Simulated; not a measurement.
Method: DFT PBE, scalar-relativistic, plane waves, PAW. Settings: cutoff 420 eV, Γ-centred meshes spaced at most about 0.3 Å⁻¹, and about 0.25 Å⁻¹ or finer for metals (2π included), Gaussian smearing. No spin polarisation.

All energies are static (0 K, no zero-point motion).

Question: Which of these relaxed structures of PtI2 is the lowest in energy?
A. Space group P2_1/c (No. 14), monoclinic, a = 7.212 Å, b = 9.233 Å, c = 7.122 Å, β = 103.4°. Pt has 4 I at 2.61–2.64 Å; I on its first site has 2 Pt at 2.64 Å; I on its second site has 2 Pt at 2.61–2.64 Å.
B. Space group Fm-3m (No. 225), cubic, a = 7.092 Å. Around Pt lie 8 I at 3.07 Å; around I lie 4 Pt at 3.07 Å and 6 I at 3.55 Å.

Answer: A. The other, B, lies 0.81 eV/atom higher. Forms: A P2_1/c; B fluorite type, Fm-3m. Counting I atoms around Pt (those within 1.25 times the shortest such distance or 1.15 times the sum of covalent radii): A has Pt 4; B has Pt 8. Origin: A, reached from a Materials Project cell; B, invented.

Weakly bound directions are ill-defined at this level, which has no dispersion term (P2_1/c), and this can change margins and order among such cells. Spin–orbit coupling, which can matter for I and Pt, is left out. Cells relaxed within their symmetry can be saddle points. Some structure types and database cells were kept out of the candidates from the start, so a known form may be missing.
